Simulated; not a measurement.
Input and command of a calculation (plane waves; scalar-relativistic PAW potentials unless the input names others):

```yaml
crystal:
  lattice:
    - [4.4780305523, 0.0, 0.0]
    - [0.0, 4.4780305523, 0.0]
    - [0.0, 0.0, 4.4780305523]
  atoms:
    - { symbol: K, position: [0.5, 0.5, 0.5] }
    - { symbol: Ca, position: [0.0, 0.0, 0.0] }
    - { symbol: F, position: [0.0, 0.5, 0.0] }
    - { symbol: F, position: [0.0, 0.0, 0.5] }
    - { symbol: F, position: [0.5, 0.0, 0.0] }
basis:
  ecutwfc: 420
kpoints:
  mp_grid: { grid: [6, 6, 6], kspacing: 0.3 }
hamiltonian:
  xc: pbe
scf:
  occupations: { method: gaussian, width: 0.02 }
  max_iter: 60
output:
  forces: true
  eigenvalues: true
  stress: true
```

```bash
dft run input.yaml --threads 2 --pin off --max-ram 5120MiB --backend cpu --events-out ev --progress --plain --runs-dir out
```

Q: What is wrong with this input?

A: The program refuses it, because of a mesh typed together with a spacing (kpoints.mp_grid.kspacing: not typed → 0.3). Without that key it is accepted.

Abridged log:
```
Error: invalid value for `kpoints.mp_grid.kspacing`: mutually exclusive with `grid` — set one or the other
```